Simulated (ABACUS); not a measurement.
MnSe: equation of state with PBE

MnSe:

```
Se Mn
1.0
     0.00000    2.91000    2.91000
     2.91000    0.00000    2.91000
     2.91000    2.91000    0.00000
Se Mn
1 1
Direct
  0.75000 0.75000 0.75000
  0.00000 0.00000 0.00000
```

| Item | Value |
| --- | --- |
| Program | ABACUS 3.10.1 |
| Task | equation of state |
| Functional | PBE |
| Potentials or basis | SSSP 1.3 efficiency PBE |
| Cutoff | 748 eV |
| Density cutoff | 5987 eV |
| Basis | plane waves |
| k mesh | 6 × 6 × 6 |
| Occupations | fermi-dirac, width 0.05 eV |
| Spin | collinear spin, ferromagnetic start |
| Starting moments | [0.0, 4.0] μB |
| Radial cutoff of the potentials (pseudo_rcut) | 10 bohr |
| SCF threshold on the density | 1e-08 |
| Max SCF steps | 100 |
| Eigensolver | dav |
| Mixing | broyden |
| Mixing share | 0.4 |
| Symmetry key | 1 |

| Item | Value |
| --- | --- |
| Equilibrium volume | 26.18 Å³/atom (rough: see the caveat) |
| Bulk modulus | 46 GPa (rough) |

Energy against volume, from the lowest point:
| volume (Å³/atom) | energy (meV/atom) |
| --- | --- |
| 23.164 | 50.49 |
| 24.149 | 22.96 |
| 25.135 | 6.03 |
| 26.121 | 0.00 |

All runs of the series together: 8.4 min on 4 threads of AMD EPYC 7R43 64-Core Processor (Zen 3), on a shared host.

Caveat: the fit is doubtful: noisy points or a state that changes with volume; the minimum lies near or beyond the end of the volumes run.
